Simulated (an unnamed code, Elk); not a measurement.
## HgPt: Kohn–Sham core eigenvalues

```yaml
crystal:
  lattice:
    - [2.97100, 0.00000, 0.00000]
    - [0.00000, 2.97100, 0.00000]
    - [0.00000, 0.00000, 3.82500]
  atoms:
    - { symbol: Hg, position: [0.00000, 0.00000, 0.00000] }
    - { symbol: Pt, position: [0.50000, 0.50000, 0.50000] }
```

Atom numbers follow the list: Hg1, Pt2.

The geometry is COD entry 1523215, unchecked; take it as a test cell.

Theory: Elk 11.2.3 with local patches, DFT, PBE, all-electron APW+lo, Dirac cores, scalar-relativistic bands.

Sampling and basis: a Γ-centred 11×11×9 k mesh, Fermi–Dirac smearing of 0.0544 eV, R·Kmax = 8 on the mean sphere radius, lmax = 10, no spin polarisation; the unnamed code's LAPW agrees with Elk's plain run of this crystal in finding no gap (where the two part, Elk's levels and gaps are left out).

Levels are Kohn–Sham eigenvalues in eV below the Fermi level. Cores are solved by the Dirac equation on point nuclei, without Breit or QED terms; the bands are scalar-relativistic. These are initial-state values: measured binding energies are usually larger (except deep s levels of the heaviest atoms), while splittings and shifts carry over better.

Hg1 (sphere radius 2.47 bohr, 78.23 e inside): 1s 83047.0, 2s 14704.4, 2p1/2 14105.4, 2p3/2 12157.2, 3s 3487.2, 3p1/2 3218.0, 3p3/2 2786.4, 3d3/2 2341.9, 3d5/2 2249.5, 4s 764.84, 4p1/2 649.50, 4p3/2 545.30, 4d3/2 357.11, 4d5/2 337.69, 4f5/2 95.54, 4f7/2 91.34, 5s 115.27
Pt2 (sphere radius 2.47 bohr, 76.38 e inside): 1s 78312.5, 2s 13744.1, 2p1/2 13170.8, 2p3/2 11441.6, 3s 3225.6, 3p1/2 2968.8, 3p3/2 2588.6, 3d3/2 2161.8, 3d5/2 2079.9, 4s 690.44, 4p1/2 581.52, 4p3/2 490.97, 4d3/2 312.81, 4d5/2 295.97, 5s 97.95

(1) What are the spin–orbit splittings of the core shells of Hg1?

Shifts from these values (positive: deeper below the Fermi level) under changes of the run:

| change | Hg1 1s (eV) | Hg1 5s (eV) | Pt2 1s (eV) | Pt2 5s (eV) |
| --- | --- | --- | --- | --- |
| functional AM05 | ? | +0.03 | ? | +0.07 |
| volume scaled by 1.05 | -0.13 | -0.16 | -0.11 | -0.14 |
| functional PBEsol | -28.94 | 0.00 | -27.77 | +0.04 |
| volume scaled by 0.95 | +0.16 | +0.19 | +0.12 | +0.16 |

(2) Fill in "Hg1 1s (eV)" for the row "functional AM05".

(3) Give the missing entry: row "functional AM05", column "Pt2 1s (eV)".

Results:

(1) 2p 1948.2 eV, 3p 431.6 eV, 3d 92.4 eV, 4p 104.2 eV, 4d 19.4 eV, 4f 4.2 eV.

(2) -62.03.

(3) -59.47.

Wall-clock times with 2 atoms in the input: unnamed code, 2 min, on one thread of Arm Neoverse V1 (where recorded). Some hosts were shared with other jobs. The unnamed code was a development build.
